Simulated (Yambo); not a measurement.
# HgSe (F-43m) in Yambo: further runs, part 3 of 5

Yambo 5.3.0. Earlier steps stand in the parts before.

**4. Hartree-Fock levels, LDA**

hf1.in

```
rim_cut
HF_and_locXC
RandQpts= 1000000
RandGvec= 50 RL
EXXRLvcs= 52 Ry
VXCRLvcs= 52 Ry
% QPkrange
 1 | 8 | 18 | 21 |
%
```

scf.in

```
&CONTROL
  calculation = 'scf'
  prefix = 'pwscf'
  outdir = './tmp'
  pseudo_dir = './pseudo'
/
&SYSTEM
  ibrav = 0
  nat = 2
  ntyp = 2
  ecutwfc = 52
  nbnd = 26
  occupations = 'smearing'
  smearing = 'fd'
  degauss = 0.00367493
  force_symmorphic = .true.
/
&ELECTRONS
  conv_thr = 4d-10
  electron_maxstep = 120
  mixing_beta = 0.5
/
ATOMIC_SPECIES
Hg   200.5920 Hg.upf
Se    78.9710 Se.upf
CELL_PARAMETERS angstrom
   0.0000000000    3.0390000000    3.0390000000
   3.0390000000    0.0000000000    3.0390000000
   3.0390000000    3.0390000000    0.0000000000
ATOMIC_POSITIONS crystal
Hg     0.0000000000    0.0000000000    0.0000000000
Se     0.7500000000    0.7500000000    0.7500000000
K_POINTS automatic
8 8 8 0 0 0
```

nscf.in

```
&CONTROL
  calculation = 'nscf'
  prefix = 'pwscf'
  outdir = './tmp'
  pseudo_dir = './pseudo'
/
&SYSTEM
  ibrav = 0
  nat = 2
  ntyp = 2
  ecutwfc = 52
  nbnd = 58
  occupations = 'smearing'
  smearing = 'fd'
  degauss = 0.00367493
  force_symmorphic = .true.
/
&ELECTRONS
  conv_thr = 1d-08
  diago_full_acc = .true.
  diago_thr_init = 1d-06
/
ATOMIC_SPECIES
Hg   200.5920 Hg.upf
Se    78.9710 Se.upf
CELL_PARAMETERS angstrom
   0.0000000000    3.0390000000    3.0390000000
   3.0390000000    0.0000000000    3.0390000000
   3.0390000000    3.0390000000    0.0000000000
ATOMIC_POSITIONS crystal
Hg     0.0000000000    0.0000000000    0.0000000000
Se     0.7500000000    0.7500000000    0.7500000000
K_POINTS automatic
4 4 4 0 0 0
```

Potentials or basis: PseudoDojo 0.4.1 SR LDA standard.

Launch:

```bash
$ OMP_NUM_THREADS=1 pw.x -in scf.in > scf.out
$ OMP_NUM_THREADS=1 pw.x -in nscf.in > nscf.out
$ cd tmp/pwscf.save; p2y; mv SAVE ../..; cd ../..
$ OMP_NUM_THREADS=1 yambo
$ mkdir -p hf1; ln -s $PWD/g0w00/ndb.RIM hf1/
$ OMP_NUM_THREADS=1 yambo -F hf1.in -J hf1 -C hf1_out
```

Yambo's report:

```text
[... sections 02.01 to 02.04 as in the set-up run ...]

  [02.05] Energies & Occupations
  ==============================

  [X] === General ===
  [X] Electronic Temperature                        :  0.258606E-1   300.100    [eV K]
  [X] Bosonic    Temperature                        :  0.258606E-1   300.100    [eV K]
  [X] Finite Temperature mode                       : yes
  [X] El. density                                   :  0.64133E+24 [cm-3]
  [X] Fermi Level                                   :  8.808056 [eV]

  [X] === Gaps and Widths ===
  [X] Conduction Band Min                           :  8.808056 [eV]
  [X] Valence Band Max                              :  8.808056 [eV]
  [X] Filled Bands                                  :  16
  [X] Metallic Bands                                :  17  19
  [X] Empty Bands                                   :   20   58

  [X] === Metallic Characters ===
  [X] N of el / N of met el                         :  36.00000   4.00002
  [X] Average metallic occ.                         :  0.333335

  [WARNING] [X] Metallic system

 [03] Transferred momenta grid and indexing
 ==========================================

 IBZ Q-points                                      :   8
 BZ  Q-points                                      :   64

 K/Q-points units:
 rlu = crystal or reduced units; cc = cartesian coordinates; iku = interal k-units

 Q [1]          [rlu]:  0.000000  0.000000  0.000000
 Q [2]          [rlu]: -0.34484E-16 -0.20606E-16  0.25000
 Q [3]          [rlu]:  0.68968E-16  0.41212E-16 -0.50000
 Q [4]          [rlu]: -0.30408E-16  0.25000      0.25000
 Q [5]          [rlu]: -0.41201E-16  0.25000      0.50000
 Q [6]          [rlu]:  0.13457E-16  0.25000     -0.25000
 Q [7]          [rlu]:  0.60816E-16 -0.50000     -0.50000
 Q [8]          [rlu]:  0.250000 -0.500000 -0.250000

 [04] Coloumb potential Random Integration (RIM)
 ===============================================

 Summary of Coulomb integrals for non-metallic bands |Q|[au] RIM/Bare

 Q [1] 0.100000E-4 0.995998 * Q [2] 0.236876 1.065485
 Q [4] 0.273521 1.063764 * Q [6] 0.386817 1.026090
 Q [5] 0.453583 1.019492 * Q [3] 0.473752 1.016875
 Q [7] 0.547042 1.013693 * Q [8] 0.611611 1.010607

 [05] Local Exchange-Correlation + Non-Local Fock
 ================================================

 [VXC] Plane waves :  2445
 [EXS] Plane waves :  2445

 QP @ state[ 1 ] K range:   1   8
 QP @ state[ 1 ] b range:  18  21

 [WF-HF/Rho loader] Normalization (few states)  min/max  :  0.37699E-17   1.0000

 [xc] Functional : Slater exchange(X)+Perdew & Wang(C)
 [xc] LIBXC used to calculate xc functional
  PP Number of Atomic Species                      :  2
  NLCC RL compoments                               :  19195
  PP Number of Atomic Species                      :  2
  NLCC RL compoments                               :  19195
 [WR./hf1//ndb.HF_and_locXC]-----------------------------------------------------
  Brillouin Zone Q/K grids (IBZ/BZ)                :    8   64    8   64
  RL vectors                                       :  3071 [WF]
  Fragmentation                                    : no
  Electronic Temperature                           :  300.1000 [K]
  Bosonic    Temperature                           :  300.1000 [K]
  Green`s function   wavefunctions                 : Slater exchange(X)+Perdew & Wang(C)
  Total number of QP states                        :   32
  Exchange RL vectors                              :  2445
  Exchange summation bands                         :  19
  RIM RL components                                :   51
  RIM random points                                :  1000000

 [xc] E_xc :  -25.06610 [Ha]
      E_xc :  -50.13221 [Ry]

  Local XC kind (lXC) : Slater exchange(X)+Perdew & Wang(C)
  Non-Local XC kind (nlXC) : Hartree-Fock

  Corrections @ K [1] :  [eV]
 <18|nlXC|18> = -18.81003 -0.24046E-16 <18|lXC|18> = -16.62281  0.000000
 <19|nlXC|19> = -18.81005 -0.31208E-17 <19|lXC|19> = -16.62281  0.000000
 <20|nlXC|20> = -6.137138  0.21413E-17 <20|lXC|20> = -10.97095 -0.18882E-15
 <21|nlXC|21> = -6.137142 -0.27636E-17 <21|lXC|21> = -10.97095 -0.18882E-15

  Corrections @ K [2] :  [eV]
 <18|nlXC|18> = -18.94349 -0.11443E-18 <18|lXC|18> = -15.97188  0.94408E-16
 <19|nlXC|19> = -10.20516  0.52353E-18 <19|lXC|19> = -13.23374 -0.18882E-15
 <20|nlXC|20> = -6.938059  0.31586E-17 <20|lXC|20> = -11.29423 -0.94408E-16
 <21|nlXC|21> = -6.337369  0.95204E-18 <21|lXC|21> = -11.27092 -0.23602E-16

  Corrections @ K [3] :  [eV]
 <18|nlXC|18> = -18.53149  0.11630E-16 <18|lXC|18> = -15.38025 -0.10031E-15
 <19|nlXC|19> = -9.091875  0.40366E-18 <19|lXC|19> = -12.70664  0.000000
 <20|nlXC|20> = -6.308118 -0.10694E-17 <20|lXC|20> = -11.18781  0.000000
 <21|nlXC|21> = -6.308098  0.77263E-18 <21|lXC|21> = -11.18780  0.20652E-16

  Corrections @ K [4] :  [eV]
 <18|nlXC|18> = -18.20213 -0.20183E-16 <18|lXC|18> = -15.08585  0.18882E-15
 <19|nlXC|19> = -11.27904 -0.48068E-17 <19|lXC|19> = -14.33014 -0.47204E-16
 <20|nlXC|20> = -5.882230 -0.73900E-18 <20|lXC|20> = -10.15258  0.47204E-16
 <21|nlXC|21> = -6.654795 -0.61632E-19 <21|lXC|21> = -11.75095  0.23602E-16

  Corrections @ K [5] :  [eV]
 <18|nlXC|18> = -17.90842 -0.18706E-16 <18|lXC|18> = -14.61251 -0.94408E-16
 <19|nlXC|19> = -9.744532  0.12896E-17 <19|lXC|19> = -13.49806 -0.18882E-15
 <20|nlXC|20> = -7.115628  0.25514E-18 <20|lXC|20> = -11.37430  0.11801E-15
 <21|nlXC|21> = -5.933638 -0.16273E-17 <21|lXC|21> = -10.55697  0.47204E-16

  Corrections @ K [6] :  [eV]
 <18|nlXC|18> = -18.59841 -0.81712E-17 <18|lXC|18> = -15.46595 -0.59005E-16
 <19|nlXC|19> = -10.18487  0.17898E-18 <19|lXC|19> = -13.88766  0.23602E-16
 <20|nlXC|20> = -5.677979  0.52316E-19 <20|lXC|20> = -10.19293 -0.94408E-16
 <21|nlXC|21> = -7.259225  0.32338E-17 <21|lXC|21> = -11.56870  0.000000

  Corrections @ K [7] :  [eV]
 <18|nlXC|18> = -17.25118  0.60248E-18 <18|lXC|18> = -13.78851  0.47204E-16
 <19|nlXC|19> = -9.669312  0.47658E-17 <19|lXC|19> = -13.49610 -0.18882E-15
 <20|nlXC|20> = -6.336596 -0.41449E-17 <20|lXC|20> = -10.25816 -0.59005E-16
 <21|nlXC|21> = -6.118397  0.11954E-17 <21|lXC|21> = -10.91316  0.10326E-15

  Corrections @ K [8] :  [eV]
 <18|nlXC|18> = -18.08477  0.11567E-17 <18|lXC|18> = -14.55825  0.000000
 <19|nlXC|19> = -10.69469  0.26322E-17 <19|lXC|19> = -14.75533 -0.28323E-15
 <20|nlXC|20> = -7.093047  0.11896E-17 <20|lXC|20> = -11.15331 -0.94408E-16
 <21|nlXC|21> = -5.961914  0.25633E-17 <21|lXC|21> = -10.94595 -0.94408E-16

  [05.01] Hartree-Fock occupations report
  =======================================

  [Hartree-Fock] === General ===
  [Hartree-Fock] Electronic Temperature             :  0.258606E-1   300.100    [eV K]
  [Hartree-Fock] Bosonic    Temperature             :  0.258606E-1   300.100    [eV K]
  [Hartree-Fock] Finite Temperature mode            : yes
  [Hartree-Fock] El. density                        :  0.64133E+24 [cm-3]
  [Hartree-Fock] Fermi Level                        :  8.808056 [eV]

  [Hartree-Fock] === Gaps and Widths ===
  [Hartree-Fock] Conduction Band Min                :  8.808056 [eV]
  [Hartree-Fock] Valence Band Max                   :  8.808056 [eV]
  [Hartree-Fock] Filled Bands                       :  16
  [Hartree-Fock] Metallic Bands                     :  17  19
  [Hartree-Fock] Empty Bands                        :   20   58

  [Hartree-Fock] === Metallic Characters ===
  [Hartree-Fock] N of el / N of met el              :  36.00000   4.00002
  [Hartree-Fock] Average metallic occ.              :  0.333335

  [WARNING] [Hartree-Fock] Metallic system
```

o-hf1.hf:

```text
#    K-point            Band               Eo [eV]            Ehf [eV]           Vxc [eV]           Vnlxc [eV]
#
        1                  18                -0.017928          -2.205144          -16.62281          -18.81003
        1                  19                -0.017928          -2.205169          -16.62281          -18.81005
        1                  20                 5.498660           10.33247          -10.97095          -6.137138
        1                  21                 5.498660           10.33247          -10.97095          -6.137142
        2                  18                -0.534086          -3.505696          -15.97188          -18.94349
        2                  19                 0.912069           3.940649          -13.23374          -10.20516
[... 24 lines left out ...]
         8                 20                 5.015541           9.075802          -11.15331          -7.093047
         8                 21                 5.940567           10.92460          -10.94595          -5.961914
#
```

Wall time 49 s (1 thread of Arm Neoverse V1, shared host); peak memory 0.26 GiB.

What came out:

- Band gap on the k mesh, mean-field level: none (metal or under the smearing width)

Quasiparticle terms (eV):
| k point | band | Kohn-Sham level | Vxc | Σx | Σc | Z | result |
| --- | --- | --- | --- | --- | --- | --- | --- |
| (0.000, 0.000, 0.000) | 18 | -0.02 | -16.62 | -18.81 | - | - | -2.21 |
| (0.000, 0.000, 0.000) | 19 | -0.02 | -16.62 | -18.81 | - | - | -2.21 |
| (0.000, 0.000, 0.000) | 20 | 5.50 | -10.97 | -6.14 | - | - | 10.33 |
| (0.000, 0.000, 0.000) | 21 | 5.50 | -10.97 | -6.14 | - | - | 10.33 |
| (0.000, 0.000, 0.250) | 18 | -0.53 | -15.97 | -18.94 | - | - | -3.51 |
| (0.000, 0.000, 0.250) | 19 | 0.91 | -13.23 | -10.21 | - | - | 3.94 |
| (0.000, 0.000, 0.250) | 20 | 5.22 | -11.29 | -6.94 | - | - | 9.57 |
| (0.000, 0.000, 0.250) | 21 | 6.10 | -11.27 | -6.34 | - | - | 11.03 |
| (0.000, 0.000, -0.500) | 18 | -1.00 | -15.38 | -18.53 | - | - | -4.15 |
| (0.000, 0.000, -0.500) | 19 | 0.95 | -12.71 | -9.09 | - | - | 4.57 |
| (0.000, 0.000, -0.500) | 20 | 6.27 | -11.19 | -6.31 | - | - | 11.15 |
| (0.000, 0.000, -0.500) | 21 | 6.27 | -11.19 | -6.31 | - | - | 11.15 |
| (0.000, 0.250, 0.250) | 18 | -1.29 | -15.09 | -18.20 | - | - | -4.40 |
| (0.000, 0.250, 0.250) | 19 | 2.14 | -14.33 | -11.28 | - | - | 5.20 |
| (0.000, 0.250, 0.250) | 20 | 3.48 | -10.15 | -5.88 | - | - | 7.75 |
| (0.000, 0.250, 0.250) | 21 | 7.22 | -11.75 | -6.65 | - | - | 12.32 |
| (0.000, 0.250, -0.500) | 18 | -1.70 | -14.61 | -17.91 | - | - | -4.99 |
| (0.000, 0.250, -0.500) | 19 | 2.61 | -13.50 | -9.74 | - | - | 6.36 |
| (0.000, 0.250, -0.500) | 20 | 4.49 | -11.37 | -7.12 | - | - | 8.75 |
| (0.000, 0.250, -0.500) | 21 | 6.75 | -10.56 | -5.93 | - | - | 11.37 |

Caveat: the k mesh is coarse (spacing up to 0.45 Å⁻¹), so the values aren't converged; the potentials hold a filled d shell without the s and p states of that shell, which can shift GW gaps by tenths of an eV, either way; the ground state has no gap, which makes the many-body step unreliable.

(Continued in part 4 of 5.)
